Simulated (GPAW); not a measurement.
Crystal: BaTiO3.

```
CELL_PARAMETERS angstrom
3.99980 0.00000 0.00000
0.00000 3.99980 0.00000
0.00000 0.00000 4.01800
ATOMIC_POSITIONS crystal
Ba 0.00000 0.00000 0.00000
Ti 0.50000 0.50000 0.49000
O 0.00000 0.50000 0.51700
O 0.50000 0.00000 0.51700
O 0.50000 0.50000 0.01900
```

```yaml
Program: GPAW 26.7.0
Task: relaxation of cell and atoms
Functional: PBEsol
Dispersion: D3(BJ)
Potentials_or_basis: PAW data sets generated in the run's folder for this functional
Cutoff: 800 eV
Basis: pw
k_mesh: 5 × 5 × 5
Occupations: fermi-dirac, width 0.05 eV
Spin: no spin polarisation
```

At the start: pressure -5.8 GPa; volume 12.86 Å³/atom.

Problem. Where does the relaxation end?

Solution. Over 8 steps the energy falls by 7.6 meV/atom and the volume is 12.44 Å³/atom (-3.3 %); space group P4mm (No. 99, to 0.05 Å).

Step by step:
| step | energy change (eV) | largest force (eV/Å) | pressure (GPa) | volume (Å³) |
| --- | --- | --- | --- | --- |
| 1 | 0.0000 | 0.2903 | -5.77 | 64.28 |
| 2 | -0.0099 | 0.2168 | -5.04 | 64.03 |
| 3 | -0.0340 | 0.2759 | -0.31 | 62.52 |
| 4 | -0.0355 | 0.1918 | -0.58 | 62.56 |
| 5 | -0.0379 | 0.0338 | -0.47 | 62.42 |
| 6 | -0.0382 | 0.0239 | -0.10 | 62.26 |
| 7 | -0.0381 | 0.0213 | 0.03 | 62.21 |
| 8 | -0.0381 | 0.0172 | 0.09 | 62.19 |

Final structure:
```
Ba Ti O
1.0
     3.94896    0.00000    0.00000
     0.00000    3.94896    0.00000
     0.00000    0.00000    3.98786
Ba Ti O
1 1 3
Direct
  0.00000 0.00000 0.00175
  0.50000 0.50000 0.49007
  0.00000 0.50000 0.51529
  0.50000 0.00000 0.51529
  0.50000 0.50000 0.02061
```

Caveat: the real-space grid changes only in steps as the cell moves.

The PBEsol+D3(BJ) cell relaxation behind this (5 atoms in its input) took 5.8 min on one thread of Arm Neoverse V1. The host was shared, so the time is rough.
